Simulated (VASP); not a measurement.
The system is B2Ru.

```
Ru B
1.0
     2.86500    0.00000    0.00000
     0.00000    4.64500    0.00000
     0.00000    0.00000    4.04500
Ru B
2 4
Direct
  0.50000 0.50000 0.15080
  0.00000 0.00000 0.84920
  0.50000 0.69100 0.63900
  0.50000 0.30900 0.63900
  0.00000 0.19100 0.36100
  0.00000 0.80900 0.36100
```

| Item | Value |
| --- | --- |
| Program | VASP 6.6.1 |
| Task | single point |
| Functional | PBE |
| Potentials or basis | VASP PAW PBE potentials, release 64 (Ru_pv, B) |
| Cutoff | 520 eV |
| k mesh | 9 × 6 × 7 |
| Occupations | fermi-dirac, width 0.05 eV |
| Spin | no spin polarisation |

On this cell: pressure 1.9 GPa; largest force 0.442 eV/Å; band gap on the k mesh none (metal or under the smearing width).

The same run follows on a disturbed copy (atoms moved at random, drawn with an rms of 0.05 Å):

```xyz
6
Lattice="2.8650 0.0000 0.0000 0.0000 4.6450 0.0000 0.0000 0.0000 4.0450" Properties=species:S:1:pos:R:3 pbc="T T T"
Ru    1.4117    2.2823    0.6097
Ru    0.0449   -0.0457    3.4368
B     1.4047    3.2143    2.5961
B     1.4198    1.4532    2.5899
B     0.0174    0.8973    1.4181
B    -0.0136    3.8029    1.5012
```

Question: What changes?

Answer: The energy (extrapolated to zero smearing) moves by +27.0 meV/atom; pressure 3.2 GPa; largest force 1.640 eV/Å; band gap on the k mesh none (metal or under the smearing width).

Forces on the atoms (eV/Å):
```
Ru   0.097  0.949  0.375
Ru  -0.561  1.207 -0.027
B    0.471  0.038 -0.505
B    0.251 -0.879 -0.160
B   -0.270  0.159  1.035
B    0.012 -1.474 -0.718
```

Stress tensor (GPa, compression positive):
```
 0.00 -0.05 -1.45
-0.05  5.34  1.52
-1.45  1.52  4.13
```

Time and hardware: of two timed runs behind this (PBE single point; inputs of 6 atoms), the shorter took 77 s of wall time and the longer 2.9 min, on one MPI rank of Intel Xeon Platinum 8488C (Sapphire Rapids). Launch command: `mpirun -np 1 vasp_std > vasp.out`. The hosts were shared with other jobs, which can slow a run.
